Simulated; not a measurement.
# SrC2 (I4/mmm): equation of state

How stiff is SrC2 in PBE, and what volume does it want? The cell is scaled to several volumes.

Program: an electronic-structure code. These are calculated values, not measurements. Logs are shortened: lines on timing, memory, paths and dates and some standing lists are left out, and cuts for length are marked.

## 1. The structure

Symmetry: I4/mmm, No. 139, tetragonal system. The conventional cell has a = 4.114 Å, b = 4.114 Å, c = 6.766 Å, α = 90.00°, β = 90.00°, γ = 90.00°. Around Sr (site symmetry 4/mmm) lie 10 C at 2.79 to 2.97 Å. C (site symmetry 4mm) is surrounded by 1 C at 1.19 Å.

## 2. Single point, PBE, 17.94 Å³/atom (volume scaled by 0.94)

Input file input.yaml:

```yaml
crystal:
  lattice:
    - [-2.0151555635, 2.0151555635, 3.3139398058]
    - [2.0151555635, -2.0151555635, 3.3139398058]
    - [2.0151555635, 2.0151555635, -3.3139398058]
  atoms:
    - { symbol: Sr, position: [0.0, 0.0, 0.0] }
    - { symbol: C, position: [0.588, 0.588, 0.0] }
    - { symbol: C, position: [0.412, 0.412, 0.0] }
hamiltonian:
  xc: pbe
  pseudopotentials: { kind: paw }
kpoints:
  mp_grid: { grid: [9, 9, 9] }
scf:
  occupations: { method: fermi_dirac, width: 0.05 }
output:
  forces: true
  stress: true
  eigenvalues: true
```

Potentials or basis: built-in PAW.

Started as:

```console
dft run input.yaml --threads 2 --pin off --max-ram 5120MiB --backend cpu --events-out ev --progress --plain --runs-dir out
```

What it wrote:

```text
Warning: RAYON_NUM_THREADS=2 ignored (pool sized by the plan → 2); use --threads N
Engine: dft, aarch64-unknown-linux-gnu
Pseudopotentials: kind: paw
Pseudopotential: Sr, paw, valence charge 10, recommended cutoff 420 eV (normal), Sr.paw
Pseudopotential: C, paw, valence charge 4, recommended cutoff 420 eV (normal), C.paw
Functional definition: PBE
  parameter kappa = 0.804
  parameter beta = 0.06672455060314922
  exchange = pbe_x(kappa = kappa, mu = beta*pi^2/3)
  correlation = pbe_c(beta = beta)
Crystal: 3 atoms, lattice volume = 53.830 Å³
Basis set: ecut = 420 eV, 1039 PW (Γ), exchange–correlation on 60×60×60 points (8 copies of the dense FFT grid, shifted against one another)
Bands: 13, of which v1, the nominal top of the filled ones, is band 9 counted from 1 (8 counted from 0)
Symmetry: 16 space group operations
Space group: I4/mmm (ITA 139), of the structure as read, at distance tolerance 3.8e-5 Å
k-points: 75 of 729
Non-local potential: Sr, projectors of the file, l = 0: 3, l = 1: 2, l = 2: 2
Non-local potential: C, projectors of the file, l = 0: 2, l = 1: 2, l = 2: 1
PAW form: soft (Blöchl's): semilocal exchange-correlation on the pseudo side does not see the compensation charge
PAW one-centre angular grid: Sr, 110 points (default); XC on 64 Gauss nodes
PAW one-centre angular grid: C, 110 points (default); XC on 64 Gauss nodes
Initial density: superposition of atomic densities (neutral atoms: chi_scale 0, normalization atom), corrected by the library's trained network
Initial wavefunctions: pseudopotential atomic-orbital guess
Functional: x = pbe(κ = 0.804, μ = 0.2195149727645171), c = pbe(β = 0.06672455060314922)
SCF iter   1: F=—  HF=-4045.607409 eV  |F-HF|=—  |Δ(HF+E_count)|=         —  Δρ=1.98e-3  dr2=1.56e-3  ethr=1.77e-3  ⟨swp⟩=7.5  Hψ=7143  notcnv=0
preconditioner: auto → none  [insulator: Δε(μ)=1.872 eV  Ē_g=14.196 eV  σ=0.050 eV  W_gap=1.00  n_scr=14 (ndim 8)  ℏωp=20.2 eV  f_vac=0.000  D(μ)=0.00/eV (n_scr^D=0)  ε∞_Penn≈3.0]
SCF iter   2: F=—  HF=-4045.612403 eV  |F-HF|=—  |Δ(HF+E_count)|=   4.99e-3  Δρ=1.19e-3  dr2=6.75e-4  ethr=8.66e-6  ⟨swp⟩=2.8  Hψ=2479  notcnv=0
SCF iter   3: F=—  HF=-4045.613204 eV  |F-HF|=—  |Δ(HF+E_count)|=   8.02e-4  Δρ=5.16e-4  dr2=6.08e-5  ethr=3.75e-6  ⟨swp⟩=2.0  Hψ=1276  notcnv=0
SCF iter   4: F=—  HF=-4045.613728 eV  |F-HF|=—  |Δ(HF+E_count)|=   5.24e-4  Δρ=1.70e-4  dr2=1.62e-5  ethr=3.38e-7  ⟨swp⟩=2.1  Hψ=1313  notcnv=0
SCF iter   5: F=—  HF=-4045.613765 eV  |F-HF|=—  |Δ(HF+E_count)|=   3.63e-5  Δρ=4.51e-5  dr2=1.62e-6  ethr=9.02e-8  ⟨swp⟩=2.0  Hψ=1275  notcnv=0
SCF iter   6: F=-4045.613765 eV  HF=-4045.613765 eV  |F-HF|=5.67e-8  |Δ(HF+E_count)|=   4.20e-7  Δρ=1.00e-5  dr2=8.10e-8  ethr=5.56e-10  ⟨swp⟩=5.9  Hψ=5498  notcnv=0
SCF 1 converged in 6 iterations: F = -4045.613765 eV  dr2 = 8.10e-8
SCF converged after 6 iterations
Free energy (F): -4045.613765 eV
Harris-Foulkes:  -4045.613765 eV  (|F-HF|=5.67e-8)
Internal energy: -4045.613765 eV  (E = F + TS)
E sigma→0 (E₀):  -4045.613765 eV
Fermi energy:    6.183655 eV
--- Per-component energies (eV) ---
  E_band       = -102.550061
  E_kinetic    = 425.744599
  E_local      = -902.213765  (includes V_loc(G=0)·N_el)
  E_nonlocal   = 260.687238
  E_hartree    = 224.474559
  E_xc         = -270.011845
  E_vxc        = -281.503041  (∫ρ·V_xc dr)
  E_paw        = -2893.311744  (= ΣΔE_a)
  E_vpaw       = -54.212022  (= ΣTr[D̂ρ^β])
  E_aug_tail   = 0.000013  (compensation charges beyond the density's cutoff)
  E_ewald      = -890.982820
  E_smearing   = -0.000000  (= −TS)
  E_closure    = 0.000000  (closes the sum)
  Σ components = -4045.613765   (vs F -4045.613765, Δ=0.00e0)
--- Forces (eV/Å), atoms counted from 1 ---
  atom   1  Sr     0.00000000     0.00000000     0.00000000
  atom   2  C     -0.00000000    -0.00000000     9.23780927
  atom   3  C     -0.00000000     0.00000000    -9.23780927
  max |Σ_I F_I| component: 4.16e-17 eV/Å
--- Stress (GPa, compression-positive) ---
        2.719159       0.000000       0.000000
        0.000000       2.719159      -0.000000
        0.000000       0.000000      35.719640
  P = ⅓ Tr σ = 13.7193 GPa (137.193 kbar)
--- Band table (eV; the first three rows and the last of 75) ---
  k-point 0: bands = ["-27.7784", "-9.7751", "-9.7751", "-9.6471", "-7.6462", "2.9869", "3.2785", "4.0444", "4.0444", "9.0584", "9.0584", "9.9277", "10.9129"]
  k-point 1: bands = ["-27.7744", "-9.8783", "-9.7960", "-9.6563", "-7.5024", "2.8725", "3.1764", "3.9136", "3.9773", "8.7070", "9.5605", "10.3764", "11.3024"]
  k-point 2: bands = ["-27.7645", "-10.0369", "-9.8490", "-9.6801", "-7.3057", "2.6263", "2.9894", "3.8582", "3.9605", "8.0088", "10.8789", "11.5530", "11.8840"]
  k-point 74: bands = ["-27.7600", "-9.9041", "-9.8999", "-9.8312", "-7.4502", "1.9298", "3.5421", "3.6535", "5.1402", "8.8737", "12.0070", "12.7612", "12.9771"]
```

Wall time 1.3 s (2 threads of Arm Neoverse V2, shared host); peak memory 0.33 GiB.

What came out:

| Quantity | Value |
| --- | --- |
| Free energy | -4045.6138 eV |
| Pressure | 13.7 GPa |
| Largest force | 9.238 eV/Å |
| Band gap on the k mesh | 1.88 eV, indirect (least direct gap 2.68 eV) |

Caveat: odd divisions of the mesh miss points on the zone boundary, where band edges often lie, so the gap on the mesh can be too wide; forces of over 1 eV/Å show positions far from the minimum, so gaps and moduli don't describe the material at rest.

## 3. Single point, PBE, 18.32 Å³/atom (volume scaled by 0.96)

Edit input.yaml of step 2 so:

```diff
@@ -2,5 +2,5 @@
   lattice:
-    - [-2.0151555635, 2.0151555635, 3.3139398058]
-    - [2.0151555635, -2.0151555635, 3.3139398058]
-    - [2.0151555635, 2.0151555635, -3.3139398058]
+    - [-2.0293472675, 2.0293472675, 3.337278179]
+    - [2.0293472675, -2.0293472675, 3.337278179]
+    - [2.0293472675, 2.0293472675, -3.337278179]
   atoms:
@@ -20 +20,5 @@
   eigenvalues: true
+  write_density: true
+  write_potential: true
+  elf: true
+  volumetric_format: npy
```

Potentials or basis: built-in PAW.

Started as:

```console
dft run input.yaml --threads 2 --pin off --max-ram 5120MiB --backend cpu --events-out ev --progress --plain --runs-dir out
```

It took 1.8 s on 2 threads of Arm Neoverse V2, shared host; peak memory 0.33 GiB.

It converged, with:

| Item | Value |
| --- | --- |
| Free energy | -4045.7030 eV |
| Pressure | 11.3 GPa |
| Largest force | 8.291 eV/Å |
| Band gap on the k mesh | 1.91 eV, indirect (least direct gap 2.69 eV) |

Caveat: odd divisions of the mesh miss points on the zone boundary, where band edges often lie, so the gap on the mesh can be too wide; forces of over 1 eV/Å show positions far from the minimum, so gaps and moduli don't describe the material at rest.

## 4. Single point, PBE, 18.71 Å³/atom (volume scaled by 0.98)

Input file input.yaml:

```yaml
crystal:
  lattice:
    - [-2.0433432082, 2.0433432082, 3.3602946179]
    - [2.0433432082, -2.0433432082, 3.3602946179]
    - [2.0433432082, 2.0433432082, -3.3602946179]
  atoms:
    - { symbol: Sr, position: [0.0, 0.0, 0.0] }
    - { symbol: C, position: [0.588, 0.588, 0.0] }
    - { symbol: C, position: [0.412, 0.412, 0.0] }
hamiltonian:
  xc: pbe
  pseudopotentials: { kind: paw }
kpoints:
  mp_grid: { grid: [9, 9, 9] }
scf:
  occupations: { method: fermi_dirac, width: 0.05 }
output:
  forces: true
  stress: true
  eigenvalues: true
```

Started as:

```console
dft run input.yaml --threads 2 --pin off --max-ram 5120MiB --backend cpu --events-out ev --progress --plain --runs-dir out
```

Wall time 1.4 s (2 threads of Arm Neoverse V2, shared host); peak memory 0.33 GiB.

It converged, with:

| Item | Value |
| --- | --- |
| Free energy | -4045.7756 eV |
| Pressure | 9.1 GPa |
| Largest force | 7.399 eV/Å |
| Band gap on the k mesh | 1.94 eV, indirect (least direct gap 2.71 eV) |

Caveat: odd divisions of the mesh miss points on the zone boundary, where band edges often lie, so the gap on the mesh can be too wide; forces of over 1 eV/Å show positions far from the minimum, so gaps and moduli don't describe the material at rest.

## 5. Single point, PBE, 19.09 Å³/atom

Edit input.yaml of step 4 so:

```diff
@@ -2,5 +2,5 @@
   lattice:
-    - [-2.0433432082, 2.0433432082, 3.3602946179]
-    - [2.0433432082, -2.0433432082, 3.3602946179]
-    - [2.0433432082, 2.0433432082, -3.3602946179]
+    - [-2.05715, 2.05715, 3.383]
+    - [2.05715, -2.05715, 3.383]
+    - [2.05715, 2.05715, -3.383]
   atoms:
@@ -20 +20,5 @@
   eigenvalues: true
+  write_density: true
+  write_potential: true
+  elf: true
+  volumetric_format: npy
```

Started as:

```console
dft run input.yaml --threads 2 --pin off --max-ram 5120MiB --backend cpu --events-out ev --progress --plain --runs-dir out
```

It took 1.9 s on 2 threads of Arm Neoverse V2, shared host; peak memory 0.34 GiB.

Results (log left out):

```yaml
Free_energy: -4045.8331 eV
Pressure: 7.0 GPa
Largest_force: 6.554 eV/Å
Band_gap_on_the_k_mesh: 1.97 eV, indirect (least direct gap 2.72 eV)
```

Caveat: odd divisions of the mesh miss points on the zone boundary, where band edges often lie, so the gap on the mesh can be too wide; forces of over 1 eV/Å show positions far from the minimum, so gaps and moduli don't describe the material at rest.

## 6. Single point, PBE, 19.47 Å³/atom (volume scaled by 1.02)

Edit input.yaml of step 5 so:

```diff
@@ -2,5 +2,5 @@
   lattice:
-    - [-2.05715, 2.05715, 3.383]
-    - [2.05715, -2.05715, 3.383]
-    - [2.05715, 2.05715, -3.383]
+    - [-2.070773907, 2.070773907, 3.4054046264]
+    - [2.070773907, -2.070773907, 3.4054046264]
+    - [2.070773907, 2.070773907, -3.4054046264]
   atoms:
@@ -20,5 +20 @@
   eigenvalues: true
-  write_density: true
-  write_potential: true
-  elf: true
-  volumetric_format: npy
```

Potentials or basis: built-in PAW.

Started as:

```console
dft run input.yaml --threads 2 --pin off --max-ram 5120MiB --backend cpu --events-out ev --progress --plain --runs-dir out
```

Wall time 1.4 s (2 threads of Arm Neoverse V2, shared host); peak memory 0.34 GiB.

It converged, with:

```
Free energy            : -4045.8768 eV
Pressure               : 5.2 GPa
Largest force          : 5.756 eV/Å
Band gap on the k mesh : 2.00 eV, indirect (least direct gap 2.73 eV)
```

Caveat: odd divisions of the mesh miss points on the zone boundary, where band edges often lie, so the gap on the mesh can be too wide; forces of over 1 eV/Å show positions far from the minimum, so gaps and moduli don't describe the material at rest.

## 7. Single point, PBE, 19.85 Å³/atom (volume scaled by 1.04)

Edit input.yaml of step 6 so:

```diff
@@ -2,5 +2,5 @@
   lattice:
-    - [-2.070773907, 2.070773907, 3.4054046264]
-    - [2.070773907, -2.070773907, 3.4054046264]
-    - [2.070773907, 2.070773907, -3.4054046264]
+    - [-2.0842208676, 2.0842208676, 3.4275182631]
+    - [2.0842208676, -2.0842208676, 3.4275182631]
+    - [2.0842208676, 2.0842208676, -3.4275182631]
   atoms:
```

Started as:

```console
dft run input.yaml --threads 2 --pin off --max-ram 5120MiB --backend cpu --events-out ev --progress --plain --runs-dir out
```

Run time: 1.5 s. Hardware: 2 threads of Arm Neoverse V2, shared host; peak memory 0.34 GiB.

Results (log left out):

```yaml
Free_energy: -4045.9079 eV
Pressure: 3.5 GPa
Largest_force: 5.002 eV/Å
Band_gap_on_the_k_mesh: 2.02 eV, indirect (least direct gap 2.75 eV)
```

Caveat: odd divisions of the mesh miss points on the zone boundary, where band edges often lie, so the gap on the mesh can be too wide; forces of over 1 eV/Å show positions far from the minimum, so gaps and moduli don't describe the material at rest.

## 8. Single point, PBE, 20.23 Å³/atom (volume scaled by 1.06)

Edit input.yaml of step 7 so:

```diff
@@ -2,5 +2,5 @@
   lattice:
-    - [-2.0842208676, 2.0842208676, 3.4275182631]
-    - [2.0842208676, -2.0842208676, 3.4275182631]
-    - [2.0842208676, 2.0842208676, -3.4275182631]
+    - [-2.0974965176, 2.0974965176, 3.4493501783]
+    - [2.0974965176, -2.0974965176, 3.4493501783]
+    - [2.0974965176, 2.0974965176, -3.4493501783]
   atoms:
@@ -20 +20,5 @@
   eigenvalues: true
+  write_density: true
+  write_potential: true
+  elf: true
+  volumetric_format: npy
```

Started as:

```console
dft run input.yaml --threads 2 --pin off --max-ram 5120MiB --backend cpu --events-out ev --progress --plain --runs-dir out
```

Run time: 1.9 s. Hardware: 2 threads of Arm Neoverse V2, shared host; peak memory 0.34 GiB.

The run converged. Its results:

| Item | Value |
| --- | --- |
| Free energy | -4045.9274 eV |
| Pressure | 2.0 GPa |
| Largest force | 4.288 eV/Å |
| Band gap on the k mesh | 2.05 eV, indirect (least direct gap 2.76 eV) |

Caveat: odd divisions of the mesh miss points on the zone boundary, where band edges often lie, so the gap on the mesh can be too wide; forces of over 1 eV/Å show positions far from the minimum, so gaps and moduli don't describe the material at rest.

## 9. Equation of state, PBE

Potentials or basis: built-in PAW.

No new run: the results of the series are fitted here.

Results:

```
Equilibrium volume                        : 20.78 Å³/atom (rough: see the caveat)
Bulk modulus at fixed shape and positions : 71 GPa (rough)
```

Energy against volume, from the lowest point:
| volume (Å³/atom) | energy (meV/atom) |
| --- | --- |
| 17.943 | 104.54 |
| 18.325 | 74.80 |
| 18.707 | 50.58 |
| 19.089 | 31.42 |
| 19.470 | 16.86 |
| 19.852 | 6.51 |
| 20.234 | 0.00 |

Caveat: the minimum lies near or beyond the end of the volumes run; the cell was scaled at fixed shape and fractional positions, which overstates the stiffness of a crystal with free parameters, most of all of layers and chains.
